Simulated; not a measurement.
## Voltage and energy density of LiTe$_{2}$Mo

These are results of DFT PBE+D3(BJ), scalar-relativistic, plane waves, PAW, not measurements.

Plane waves to 420 eV, a k mesh through Γ of 6×6×2 on the computed 6-atom cell and Gaussian smearing (0.02 eV); no spin polarisation for the host; each changed cell takes a mesh and smearing chosen by its own gap and starts from the host's moments or customary ones, or runs without spin. Cells and atoms are relaxed to the nearest stationary point that keeps the symmetry of their start (forces under 0.02 to 0.04 eV/Å, stress under 0.1 to 0.2 GPa); energies are at zero smearing, without zero-point or thermal terms.

Relaxed Te2Mo, the empty host:

```yaml
crystal:
  lattice:
    - [3.49695, 0.00000, 0.00000]
    - [-1.74847, 3.02845, 0.00000]
    - [0.00000, 0.00000, 13.68529]
  atoms:
    - { symbol: Te, position: [0.33333, 0.66667, 0.61721] }
    - { symbol: Te, position: [0.66667, 0.33333, 0.11721] }
    - { symbol: Te, position: [0.33333, 0.66667, 0.88279] }
    - { symbol: Te, position: [0.66667, 0.33333, 0.38279] }
    - { symbol: Mo, position: [0.33333, 0.66667, 0.25000] }
    - { symbol: Mo, position: [0.66667, 0.33333, 0.75000] }
```

With Li put in and relaxed:

```cif
data_structure
_symmetry_space_group_name_H-M 'P 1'
_symmetry_Int_Tables_number 1
_cell_length_a 3.5080
_cell_length_b 3.5080
_cell_length_c 15.6271
_cell_angle_alpha 90.000
_cell_angle_beta 90.000
_cell_angle_gamma 120.000
_cell_volume 166.55
loop_
_atom_site_label
_atom_site_type_symbol
_atom_site_fract_x
_atom_site_fract_y
_atom_site_fract_z
_atom_site_occupancy
Te1 Te 0.33333 0.66667 0.62574 1
Te2 Te 0.66667 0.33333 0.12574 1
Te3 Te 0.33333 0.66667 0.86264 1
Te4 Te 0.66667 0.33333 0.36264 1
Mo1 Mo 0.33333 0.66667 0.24419 1
Mo2 Mo 0.66667 0.33333 0.74419 1
Li1 Li 0.00000 0.00000 0.99419 1
Li2 Li 0.00000 0.00000 0.49419 1
```

The cell Li2Te4Mo2 (166.5 Å³, 716.2 g/mol) and the cell Te4Mo2 (144.9 Å³) differ by 2 Li. Moving those ions from the filled cell into Li metal costs E(emptied) + 2 E(Li) − E(filled) = 0.510 eV.

Work out the mean voltage, the capacity and the energy density of the active material.

Each Li carries 1 electron, so V = 0.510 eV / (2 × 1 e) = 0.26 V against Li/Li⁺; entropy and pV terms between solids usually shift this by less than 0.1 V. With F/3.6 = 26,801 mAh/mol the capacity per mass of the filled compound is 26,801 × 2 / 716.2 = 75 mAh/g, and per volume 26,801 × 2 / (0.6022 × 166.55) = 534 mAh/cm³. Times the voltage: 19 Wh/kg and 136 Wh/L against Li metal; that mass already holds the cycled Li, while the volume of the plated metal, any excess of it and all inactive parts aren't counted. The cell shrinks by 13.0 % on emptying. These are ideal figures for a topotactic reaction: kinetics, other orderings and break-up into other phases aren't tested.

Spin-orbit coupling is left out. An atom lies near a switch of its D3 coefficient C6 between reference coordination numbers, so the dispersion energy changes steeply there and can make or shift the minimum.

Cost: 3 runs of about 6.6 core-minutes in all, on Intel Xeon Platinum 8488C (Sapphire Rapids) (shared hosts).